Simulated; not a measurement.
Crystal: SrCd.

```
Cd Sr
1.0
     4.00300    0.00000    0.00000
     0.00000    4.00300    0.00000
     0.00000    0.00000    4.00300
Cd Sr
1 1
Direct
  0.00000 0.00000 0.00000
  0.50000 0.50000 0.50000
```

Base run:

* Program: an electronic-structure code
* Functional: PBE
* Potentials or basis: built-in PAW
* Cutoff: 420 eV (not typed: the program's choice for these potentials)
* k mesh: 7 × 7 × 7
* Occupations: gaussian, width 0.1 eV
* Spin: no spin polarisation

Its results: band gap on the k mesh none (metal or under the smearing width); pressure 1.6 GPa.

Task: The run is repeated on the same cell with these changes: functional from PBE to PBEsol. What comes out?

Result: Band gap on the k mesh none (metal or under the smearing width); pressure -0.3 GPa.

PBEsol binds more tightly than PBE, so the same cell stands under less pressure.

Caveats: the PAW data sets come from PBE, with cores solved anew for the run's functional, which leaves a small shift of forces and pressure (some runs).

Wall times with 2 atoms in the input: PBE single point, 0.67 s; PBEsol single point, 0.73 s. They ran on 2 threads of Arm Neoverse V2. This isn't a like-for-like benchmark. The hosts were shared with other jobs. The program was a development build.
